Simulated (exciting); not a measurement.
## Equation of state of MgRh under PBEsol

```cif
data_structure
_symmetry_space_group_name_H-M 'Pm-3m'
_symmetry_Int_Tables_number 221
_cell_length_a 3.0992
_cell_length_b 3.0992
_cell_length_c 3.0992
_cell_angle_alpha 90.000
_cell_angle_beta 90.000
_cell_angle_gamma 90.000
_cell_volume 29.77
loop_
_atom_site_label
_atom_site_type_symbol
_atom_site_symmetry_multiplicity
_atom_site_Wyckoff_symbol
_atom_site_fract_x
_atom_site_fract_y
_atom_site_fract_z
_atom_site_occupancy
Rh1 Rh 1 b 0.50000 0.50000 0.50000 1
Mg1 Mg 1 a 0.00000 0.00000 0.00000 1
```

The cell was scaled at fixed shape and fractions and run with exciting, all-electron LAPW+lo, shipped species files, valence relativity iora*; PBEsol, k mesh 9 × 9 × 9 on the cell of 2 atoms, fermi-dirac occupations of 0.05 eV, no spin polarisation, no spin-orbit coupling. Energies are those that the program minimises, any entropy of the smearing included. For a metal such a mesh isn't converged to the digits shown.

```tsv
V (Å³/atom)	energy over the lowest row (meV/atom)
13.9909	12.85
14.2886	3.95
14.5863	0.00
14.8840	1.13
15.1817	7.17
15.4793	?
15.7770	30.12
```

Q: Fit the third-order Birch-Murnaghan form, give V0, B0 and B′, and predict the energy left open.

A: With y = (V0/V)^(2/3), E = E0 + (9 V0 B0/16) [(y - 1)³ B′ + (y - 1)² (6 - 4y)]. Least squares through the rows shown give V0 = 14.6568 Å³/atom, E0 = -0.06 meV, B0 = 127.4 GPa (1 eV/Å³ = 160.218 GPa) and B′ = 3.86, with a largest miss of 0.18 meV, so B0 and B′ are loose. At V = 15.4793 the form with these constants gives 16.73 meV; the run gave 16.88 meV an atom.
